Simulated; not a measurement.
**SbAs: a prediction, then the measurements**

These are results of an electronic-structure code, DFT PBEsol, scalar-relativistic, plane waves, PAW, not measurements.

Cutoff 420 eV; k points 12×12×12 on the computed 2-atom cell (Γ-centred); Gaussian smearing, width 0.10 eV; no spin polarisation.

Relaxed structure, symmetry kept:

```cif
data_structure
_symmetry_space_group_name_H-M 'P 1'
_symmetry_Int_Tables_number 1
_cell_length_a 4.2181
_cell_length_b 4.2181
_cell_length_c 4.2181
_cell_angle_alpha 57.501
_cell_angle_beta 57.501
_cell_angle_gamma 57.501
_cell_volume 50.02
loop_
_atom_site_label
_atom_site_type_symbol
_atom_site_fract_x
_atom_site_fract_y
_atom_site_fract_z
_atom_site_occupancy
Sb1 Sb 0.23368 0.23368 0.23368 1
As1 As 0.76631 0.76631 0.76631 1
```

| Property | Result |
| --- | --- |
| Space group | R3m (No. 160) |
| Volume per atom | 25.01 Å³ |
| Formation energy from the elements' standard states (uncorrected) | -0.012 eV/atom |
| Kohn–Sham band gap | none (metal) |
| Density of states at the Fermi level | 0.11 states/eV per cell (so small that it hangs on the mesh: a semimetal, or crossings between mesh points) |
| Löwdin character within 0.5 eV of the Fermi level | Sb 5p 47 %, As 4p 34 %, As 4s 9 % |
| Bulk modulus | 49 GPa |
| Its pressure derivative | 6.8 |
| Bader charges (e) | Sb (1 in the cell) 0.40, As (1 in the cell) -0.40 |

Spin-orbit coupling is left out, which matters for the bands of heavy elements.

**What was measured.**

“Antimony arsenide: Chemical ordering in the compound SbAs”, 2012, arxiv:1210.1986 reports, for a bulk crystal of SbAs at 300 K: lattice constant a 4.0655 ± 0.0007 Å; lattice constant c 10.889 ± 0.003 Å.

Against the measured lattice constant a of SbAs, 4.0655 Å (300 K; the paper above), the calculated 4.058 Å is off by -0.2 %. Measured lattice constant c of SbAs: 10.889 Å (300 K; the paper above). This calculation gives 10.523 Å (-3.4 %). The calculation is for 0 K without zero-point motion.

Cost: 8 of the runs behind this (inputs of 2 atoms) took 4.8 s to 4.7 min of wall time each (median 2.5 min), on 1 to 4 threads of Intel Xeon at 2.5 GHz (Skylake/Cascade Lake), where recorded. Of these: PBEsol single point, 2.6 min on one thread; PBEsol fixed-volume relaxation (4 runs), 2.4 to 2.9 min each on one thread; PBEsol cell relaxation, 4.7 min on one thread. The times give a sense of scale, and aren't a controlled comparison. Some hosts were shared, and the program was a development build.
